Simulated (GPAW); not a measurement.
## YN: equation of state with r2SCAN

YN:

```
Y N
1.0
     0.00000    2.64799    2.64799
     2.64799    0.00000    2.64799
     2.64799    2.64799    0.00000
Y N
1 1
Cartesian
  0.0000 0.0000 0.0000
  1.3240 1.3240 1.3240
```

The cell comes from a database or a generator and needn't be the stable form of this composition.

```
Program             : GPAW 26.7.0
Task                : equation of state
Functional          : r2SCAN
Potentials or basis : GPAW PAW data sets (gpaw-data 1.2.1)
Cutoff              : 800 eV
Basis               : pw
k mesh              : 9 × 9 × 9
Occupations         : fermi-dirac, width 0.05 eV
Spin                : no spin polarisation
Maxiter             : 150
Eos scales          : [0.94, 0.96, 0.98, 1.0, 1.02, 1.04, 1.06]
```

The equilibrium volume is 18.22 Å³/atom (rough: see the caveat) and the bulk modulus is 118 GPa (rough).

Energy against volume, from the lowest point:
```tsv
volume (Å³/atom)	energy (meV/atom)
17.453	12.77
17.825	3.25
18.196	0.00
18.567	2.32
18.939	9.80
19.310	21.80
19.681	38.04
```

It took 6.3 min on 1 thread of Arm Neoverse V2 (shared host), peak memory 0.83 GiB.

Caveat: the PAW data sets were made with another functional, which shifts forces and pressure a little.
